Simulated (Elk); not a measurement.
Doping BaAlGe through the nuclear charge of Ba

The nuclei carry fractional charges, and the cell as many electrons: an alchemical model of alloying.

The cell is held:

```
cell (Å)
  4.3526 0.0000 0.0000
  -2.1763 3.7695 0.0000
  0.0000 0.0000 5.2278
atom  nuclear charge  fractional position
  1  56.00  0.0000 0.0000 0.0000
  2  13.00  0.6667 0.3333 0.5000
  3  32.00  0.3333 0.6667 0.5000
```

The cell is Materials Project entry mp-13272, used as a structure alone.

All numbers are LDA results (scalar-relativistic) from Elk 11.2.3 (with local patches), with a Γ-centred 8×8×6 k mesh, Fermi–Dirac smearing of 0.054 eV, R·Kmax = 7.5, lmax = 8, sphere radii Ba 2.74, Al 2.15, Ge 2.35 bohr, no spin polarisation. Methods: all-electron APW+lo with Dirac cores.

Spin–orbit coupling is left out of the bands (the Dirac cores keep it), which matters for the heavy atoms. Elk's basis wasn't converged run by run.

Atom 1 changes charge, and the electrons follow. A fractional atom takes the basis of the next heavier element. The Al 2s level counts as depth below the Fermi level (valence top where gapped). N(EF) comes from the interpolated density of states, gaps from the mesh and a band path.

```csv
charges,gap (eV),"N(EF), interpolated DOS (states/eV/atom)","sphere electrons − Z, atom 1",interstitial electrons,Al 2s (eV)
55.70 (Cs–Ba),0.00,0.63,-2.300,5.669,102.55
55.80 (Cs–Ba),0.00,0.66,?,5.710,102.54
56.10 (Ba–La),0.00,0.66,-2.448,5.832,102.54
56.49 (Ba–La),0.00,0.50,-2.579,5.983,102.59
host + 0.49 e on a uniform background,0.00,0.51,-2.341,6.131,102.79
```

Question: Give the missing entry: row "55.80 (Cs–Ba)", column "sphere electrons − Z, atom 1".

Answer: -2.338.

Question: One more run of the series gave gap (eV) = 0.00, N(EF), interpolated DOS (states/eV/atom) = 0.66, sphere electrons − Z, atom 1 = -2.412, interstitial electrons = 5.792, Al 2s (eV) = 102.54. Which charges did it have?

Answer: 56.00 (Ba). Neighbours weren't tried against these numbers.

Question: Test the rigid-band picture on the row 56.10 (Ba–La).

Answer: It adds 0.10 electrons a cell. With a mean N(EF) of 1.98 states/eV a cell, rigid bands would move the Fermi level by +0.05 eV. The Al 2s level deepens by 0.00 eV. The two needn't agree, since the added charge also shifts the potential at the watched atom.

Timing: 6 timed runs behind this (inputs of 3 atoms) took 1.8 to 2.1 min of wall time each (median 2 min), on one thread of Arm Neoverse V1. Launch command: `OMP_NUM_THREADS=1 elk`. The machines were shared with other jobs, which can slow a run.
